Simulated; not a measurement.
Free-standing chains of the atoms of YSb, named by their start (strip: triangular double chain, ladder: square double chain); atoms and period are relaxed, and energies count from relaxed bulk YSb (Fm-3m, 29.85 Å³/atom, gap on the mesh 0.00 eV).

Level of theory: DFT PBE, scalar-relativistic, plane waves, PAW.

Plane waves to 420 eV, a k mesh through Γ of 1×1×12 on the computed 2-atom cell and Gaussian smearing (0.05 eV); collinear spin from starting moments 1.5 0.5 μB.

Start (dimerised chain):

```xyz
2
Lattice="9.0000 0.0000 0.0000 0.0000 9.3000 0.0000 0.0000 0.0000 5.5839" Properties=species:S:1:pos:R:3 pbc="T T T"
Y     4.5000    4.6500    0.0000
Sb    4.5000    4.6500    2.5965
```

Q: What does the relaxation give?

A: The free energy falls by 114 meV/atom.

```
excess energy (eV per host atom) : 2.240
period (Å)                       : 5.661
gap on the mesh (eV)             : 0.58
size of the moment (μB per cell) : 0.00
```

Relaxed structure:
```yaml
crystal:
  lattice:
    - [9.00000, 0.00000, 0.00000]
    - [0.00000, 9.30000, 0.00000]
    - [0.00000, 0.00000, 5.66072]
  atoms:
    - { symbol: Y, position: [0.50000, 0.50000, 0.98258] }
    - { symbol: Sb, position: [0.50000, 0.50000, 0.48242] }
```

Spin-orbit coupling is left out, which matters for the bands of heavy elements.

Each run keeps its start's symmetry and one magnetic start, so lower states can exist.

It took 42 s on 2 threads of Intel(R) Xeon(R) Platinum 8259CL CPU @ 2.50GHz (Skylake/Cascade Lake) (shared host), peak memory 0.74 GiB.